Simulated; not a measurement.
This is a single-point calculation with a PAW code on SnS₂ (P6_3mc) from a database of computed structures; the level of theory is PBE0. The cell was relaxed beforehand with r2SCAN+rVV10.

Input file:
```yaml
crystal:
  lattice:
    - [3.6608685911, 0.0, 0.0]
    - [-1.8304342955, 3.1704051998, 0.0]
    - [0.0, 0.0, 11.9399498698]
  atoms:
    - { symbol: Sn, position: [0.3333333333, 0.6666666667, 0.6250356554] }
    - { symbol: Sn, position: [0.6666666667, 0.3333333333, 0.1250356554] }
    - { symbol: S, position: [0.6666666667, 0.3333333333, 0.7476054865] }
    - { symbol: S, position: [0.3333333333, 0.6666666667, 0.2476054865] }
    - { symbol: S, position: [0.0, 0.0, 0.0023608579] }
    - { symbol: S, position: [0.0, 0.0, 0.5023608579] }
kpoints:
  mp_grid: { grid: [6, 6, 2] }
  band_path:
    path:
      - [0.0, 0.0, 0.0]
      - [0.5, 0.0, 0.0]
      - [0.3333333333, 0.3333333333, 0.0]
      - [0.0, 0.0, 0.5]
      - [0.5, 0.0, 0.5]
      - [0.3333333333, 0.3333333333, 0.5]
      - [-0.109375, 0.21875, 0.0]
      - [0.0, 0.5, 0.0]
    npoints: 1
hamiltonian:
  xc: pbe0
scf:
  occupations: { method: fixed }
  n_extra_bands: 5
output:
  forces: true
  stress: true
  eigenvalues: true
  write_density: true
  write_potential: true
  elf: true
  volumetric_format: npy
```

Run as `dft run input.yaml --threads 4 --pin off --max-ram 5529MiB --backend cpu --events-out ev --progress --plain --runs-dir out`. Wall time 88 s on 4 threads of Arm Neoverse V2, on a shared host; peak host memory 2.2 GiB.

What the program printed (shortened):
```
Pseudopotential: Sn, paw, valence charge 14, recommended cutoff 420 eV (normal)
Pseudopotential: S, paw, valence charge 6, recommended cutoff 420 eV (normal)
Functional definition: PBE0
Crystal: 6 atoms, lattice volume = 138.580 Å³
Basis set: ecut = 420 eV, 2691 PW (Γ)
Bands: 31, of which v1, the nominal top of the filled ones, is band 26 counted from 1 (25 counted from 0)
Symmetry: 12 space group operations
Space group: P63mc (ITA 186)
k-points: 14 of 72
preconditioner: auto → none  [insulator: Δε(μ)=2.813 eV  ℏωp=22.7 eV]
hybrid outer 1: dexx = +3.231e-2 eV, tail = 1.19e-4 eV
hybrid outer 2: dexx = +2.438e-6 eV, tail = 3.61e-8 eV, Δε = 1.21e-3 eV, ΔF = 7.87e-3 eV/Å
hybrid outer 3: dexx = +1.396e-9 eV, tail = 6.15e-10 eV, Δε = 1.92e-5 eV, ΔF = 7.03e-5 eV/Å
hybrid SCF converged: 3 outer / 14 inner (+3 warm-up)
Free energy (F): -15668.605682 eV
Fermi energy:    5.190597 eV
--- Forces (eV/Å), atoms counted from 1 ---
  atom   1  Sn      0.00000      0.00000    -0.00567
  atom   2  Sn      0.00000      0.00000    -0.00567
  atom   3  S       0.00000      0.00000    -0.28296
  atom   4  S       0.00000      0.00000    -0.28296
  atom   5  S       0.00000      0.00000      0.28861
  atom   6  S       0.00000      0.00000      0.28861
--- Stress (GPa, compression-positive) ---
       -0.277713       0.000000       0.000000
        0.000000      -0.277713       0.000000
        0.000000       0.000000      -0.274514
  P = ⅓ Tr σ = -0.2766 GPa (-2.766 kbar)
--- Band table (eV; the first three rows and the last of 14) ---
  k-point 0: bands = […, 4.5819, 4.9225, 4.9225, 5.0469, 5.0469, 5.1702, 8.7785, 9.9549, 10.5076, 10.6451, …]
  k-point 1: bands = […, 4.5196, 4.5196, 4.9918, 4.9918, 4.9918, 4.9918, 9.4554, 9.4554, 10.5731, 10.5731, …]
  k-point 2: bands = […, 3.8704, 3.8916, 4.0450, 4.9904, 5.1558, 5.1906, 9.7093, 9.8547, 11.4284, 11.7387, …]
  k-point 13: bands = […, 1.5676, 1.5676, 4.3533, 4.3533, 4.3544, 4.3544, 9.4901, 9.4901, 13.1801, 13.1801, …]
```

The rows of the band table are 0: (0, 0, 0) = Γ, 1: (0, 0, -1/2) = A, 2: (0, 1/6, 0), 13: (1/3, 1/3, -1/2) = H.

Levels at the listed points, from bands.tsv (eV from the Fermi energy, bands near the gap, counted from 0):
```tsv
# k_distance	band_21	band_22	band_23	band_24	band_25	band_26	band_27	band_28	band_29
# fermi_ev = 5.190597
# [0, 0, 0] at k_distance = 0.000000
# [0.5, 0, 0] at k_distance = 0.990912
# [0.3333333333, 0.3333333333, 0] at k_distance = 1.563015
# [0, 0, 0.5] at k_distance = 2.737085
# [0.5, 0, 0.5] at k_distance = 3.727997
# [0.3333333333, 0.3333333333, 0.5] at k_distance = 4.300100
# [-0.109375, 0.21875, 0] at k_distance = 5.344041
# [0, 0.5, 0] at k_distance = 6.035769
# levels_relative_to = fermi_ev
0.000	-0.268	-0.268	-0.144	-0.144	-0.020	3.588	4.764	5.317	5.455
0.991	-2.314	-0.926	-0.544	-0.371	-0.222	2.860	3.265	6.239	6.574
1.563	-3.518	-1.357	-0.900	-0.900	-0.343	4.414	4.414	7.310	7.789
2.737	-0.671	-0.199	-0.199	-0.199	-0.199	4.265	4.265	5.383	5.383
3.728	-2.387	-0.775	-0.775	-0.381	-0.381	3.157	3.157	6.345	6.345
4.300	-3.623	-0.837	-0.837	-0.836	-0.836	4.300	4.300	7.990	7.990
5.344	-0.916	-0.659	-0.489	-0.436	0.013	4.653	4.719	6.711	6.825
6.036	-2.314	-0.926	-0.544	-0.371	-0.222	2.860	3.265	6.239	6.574
```
In order the rows are Γ, M, K, A, L, H, K–Γ (0.67), M.

Planar averages along the third cell vector, from rho_z.tsv and v_z.tsv (valence density with its augmentation; electrostatic potential energy of an electron, of which only differences have a meaning):

| z (Å) | ρ (e/Å³) | v_es (eV) |
| --- | --- | --- |
| 0.00 | 0.340 | 1.85 |
| 0.45 | 0.391 | 1.13 |
| 1.04 | 0.631 | 2.76 |
| 1.49 | 1.158 | 5.21 |
| 2.09 | 0.479 | 1.98 |
| 2.54 | 0.391 | 1.12 |
| 3.13 | 0.327 | 2.49 |
| 3.58 | 0.225 | 7.25 |
| 4.03 | 0.079 | 11.45 |
| 4.63 | 0.042 | 12.18 |
| 5.07 | 0.117 | 10.64 |
| 5.67 | 0.310 | 3.52 |
| 6.12 | 0.360 | 1.42 |
| 6.72 | 0.409 | 1.51 |
| 7.16 | 0.854 | 3.84 |
| 7.76 | 0.856 | 3.84 |
| 8.21 | 0.410 | 1.50 |
| 8.66 | 0.380 | 1.17 |
| 9.25 | 0.310 | 3.52 |
| 9.70 | 0.168 | 9.26 |
| 10.30 | 0.042 | 12.18 |
| 10.75 | 0.055 | 11.93 |
| 11.34 | 0.225 | 7.25 |
| 11.79 | 0.327 | 2.49 |

The PBE0 gap is indirect, 2.85 eV (K–Γ (0.67 of the way from K) to M), below the direct gap of 3.08 eV at M. The gap is the least over the mesh and the extra points. The mean stress, -0.3 GPa, is small, and the program warns that its thresholds are loose for a hybrid's stress. The largest force is 0.29 eV/Å.

The values are computed, spin-unpolarised, and not measurements.

The runs are scalar-relativistic, without spin-orbit coupling.

The meshes of the hybrids are coarse, so their gaps aren't converged to the digits shown.
